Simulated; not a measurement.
Method: DFT PBE, scalar-relativistic, plane waves, PAW. Settings: cutoff 420 eV, Γ-centred meshes spaced at most about 0.3 Å⁻¹, and about 0.25 Å⁻¹ or finer for metals (2π included), Gaussian smearing. No spin polarisation.

Each guess is relaxed in cell and atoms at zero pressure, on a coarse mesh first where it starts far from rest and then on a converged one. The steps can't lower the symmetry of the start, but it can rise. Energies are static (0 K, no zero-point motion).

Two unrelaxed guesses for Bi₂Te₂O:

A.

```yaml
crystal:
  lattice:
    - [4.82831, 0.00000, 0.00000]
    - [0.00000, 4.82831, 0.00000]
    - [0.00000, 0.00000, 6.62939]
  atoms:
    - { symbol: Bi, position: [0.50000, 0.00000, 0.50000] }
    - { symbol: Bi, position: [0.00000, 0.50000, 0.50000] }
    - { symbol: Te, position: [0.50000, 0.50000, 0.80279] }
    - { symbol: Te, position: [0.50000, 0.50000, 0.19721] }
    - { symbol: O, position: [0.00000, 0.00000, 0.00000] }
```

B.

```yaml
crystal:
  lattice:
    - [4.79790, 0.00000, 0.00000]
    - [-2.39895, 4.15510, 0.00000]
    - [0.00000, 0.00000, 7.83050]
  atoms:
    - { symbol: Bi, position: [0.33333, 0.66667, 0.63870] }
    - { symbol: Bi, position: [0.66667, 0.33333, 0.36130] }
    - { symbol: Te, position: [0.33333, 0.66667, 0.27192] }
    - { symbol: Te, position: [0.66667, 0.33333, 0.72808] }
    - { symbol: O, position: [0.00000, 0.00000, 0.00000] }
```

Task: Do they relax into the same structure? If not, which is lower?

Result: No. B ends lower, by 0.61 eV/atom. A: P4/mmm at 30.9 Å³/atom → P4/mmm at 31.4 Å³/atom; B: P-3m1 at 31.2 Å³/atom → P-3m1 at 27.8 Å³/atom. Counting O or Te atoms around Bi (for each partner element, those within 1.25 times its shortest distance or 1.15 times the sum of covalent radii, where it is the nearest in units of that sum or under 1.3), the end of A has Bi 4 and the end of B has Bi 3. The end of A holds Te–Te pairs (shortest 2.92 Å); in the end of B the shortest Te–Te distance is 3.64 Å. End of A. Conventional cell: a = 4.573 Å, c = 7.502 Å. Bi has 4 Bi at 3.23 Å and 4 Te at 3.24 Å; around Te lie 1 Te at 2.92 Å, 4 Bi at 3.24 Å and 4 O at 3.55 Å; O is surrounded by 8 Te at 3.55 Å (long contacts). End of B. Conventional cell: a = 4.072 Å, c = 9.695 Å. Around Bi lie 3 Te at 2.99 Å; Te is surrounded by 3 O at 2.73 Å and 3 Bi at 2.99 Å; around O lie 6 Te at 2.73 Å.

Ends held by symmetry can be saddle points. Neither end is the lowest form computed: that has space group P4/nmm (No. 129), is reached from a Materials Project cell and lies 0.47 eV/atom below the better end. No dispersion correction is applied, so the spacing and binding between layers, chains or molecules are poorly described (P-3m1), and this can change margins and order among such cells. These runs have no spin–orbit coupling, which can matter for Bi and Te. Some structure types and database cells were kept out of the candidates from the start, so a known form may be missing.
